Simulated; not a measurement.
Before relaxation, 1 C2F6 a cell, tilted, over a hollow Te-Te-Te site (CdTe, F-43m (No. 216), (1 1 1) face):

```
CELL_PARAMETERS angstrom
9.21587 0.00000 0.00000
-4.60793 7.98118 0.00000
0.00000 0.00000 25.75385
ATOMIC_POSITIONS crystal
Te 0.50000 0.00000 0.31063
Te 0.50000 0.50000 0.31063
Te 0.00000 0.00000 0.31063
Te 0.00000 0.50000 0.31063
Cd 0.16667 0.83333 0.34716
Cd 0.16667 0.33333 0.34716
Cd 0.66667 0.83333 0.34716
Cd 0.66667 0.33333 0.34716
Te 0.66667 0.83333 0.46500
Te 0.66667 0.33333 0.46500
Te 0.16667 0.83333 0.46500
Te 0.16667 0.33333 0.46500
Cd 0.33333 0.66667 0.48456
Cd 0.33333 0.16667 0.48456
Cd 0.83333 0.66667 0.48456
Cd 0.83333 0.16667 0.48456
F 0.50000 0.00000 0.53582
C 0.52389 0.01567 0.58900
F 0.48614 0.86207 0.60959
F 0.41789 0.06523 0.61041
C 0.70541 0.14525 0.60110
F 0.81142 0.09568 0.57969
F 0.74318 0.29884 0.58051
F 0.72931 0.16092 0.65428
```

Method: DFT PBE+D3(BJ), scalar-relativistic, plane waves, PAW. Plane waves to 420 eV, a k mesh through Γ of 2×2×1 on the computed 24-atom cell and Gaussian smearing (0.05 eV); no spin polarisation. A dipole correction removes the field between periodic images along c.

Atoms 1, 2, 3, 4, 5, 6, 7, 8 (counted from 1) are held. The cell is fixed. Force threshold 0.04 eV/Å.

(1) Where does it end?

The end is the local minimum or symmetric point that this start leads to. The slab is only 4.7 Å thick, so the energy isn't converged with thickness.

## Answers

(1) The energy falls by 1.028 eV in 13 steps, to:

```
CELL_PARAMETERS angstrom
9.21587 0.00000 0.00000
-4.60793 7.98118 0.00000
0.00000 0.00000 25.75385
ATOMIC_POSITIONS crystal
Te 0.50000 0.00000 0.31063
Te 0.50000 0.50000 0.31063
Te 0.00000 0.00000 0.31063
Te 0.00000 0.50000 0.31063
Cd 0.16667 0.83333 0.34716
Cd 0.16667 0.33333 0.34716
Cd 0.66667 0.83333 0.34716
Cd 0.66667 0.33333 0.34716
Te 0.67097 0.83183 0.46508
Te 0.65950 0.33536 0.46496
Te 0.17105 0.83082 0.46466
Te 0.16311 0.33344 0.46510
Cd 0.33903 0.66573 0.48501
Cd 0.32544 0.16312 0.48387
Cd 0.83964 0.66749 0.48557
Cd 0.82659 0.16749 0.47837
F 0.48198 0.00312 0.58702
C 0.53617 0.02035 0.63629
F 0.51284 0.87236 0.65327
F 0.44662 0.06689 0.66606
C 0.72630 0.15580 0.63927
F 0.81601 0.10994 0.60919
F 0.74976 0.30411 0.62272
F 0.78030 0.17145 0.68852
```

Cost: 1 run of about 15 core-minutes, on Intel Xeon 6975P-C (Granite Rapids) (shared hosts).